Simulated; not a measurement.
## EuO: the effect of functional

The system is EuO.

```
Eu O
1.0
     0.00000    2.53719    2.53719
     2.53719    0.00000    2.53719
     2.53719    2.53719    0.00000
Eu O
1 1
Direct
  0.00000 0.00000 0.00000
  0.50000 0.50000 0.50000
```

The cell isn't the ideal one: volume scaled by 0.96.

Alike in all runs:

* Program: an electronic-structure code
* Task: single point
* Potentials or basis: all-electron LAPW, scalar-relativistic
* Cutoff: 299 eV (chosen from the basis error)
* Basis error allowed: 0.001 eV/atom
* k mesh: 9 × 9 × 9
* Occupations: fermi-dirac, width 0.05 eV
* Spin: collinear spin, ferromagnetic start
* Starting moments: [7.0, 0.0] μB

```csv
functional,pressure (GPa),moment (μB)
LDA,-10.1,6.89
PBEsol,-6.0,6.95
r2SCAN,?,?
```

Q: What does the run with functional r2SCAN give?

A: Pressure -1.5 GPa; moment 6.98 μB.

Caveats: an open f shell can end in a state above the lowest; a cell with one magnetic atom can't hold antiferromagnetic order, which such compounds often take.

The runs don't all hold the same shells in valence.

Wall-clock times with 2 atoms in the input: LDA single point, 6 s; PBEsol single point, 6.5 s; r2SCAN single point, 11 s. They ran on 2 threads of AMD EPYC 9R45 (Zen 5). Each time covers all that its run computed. The hosts were shared, and the program was a development build.
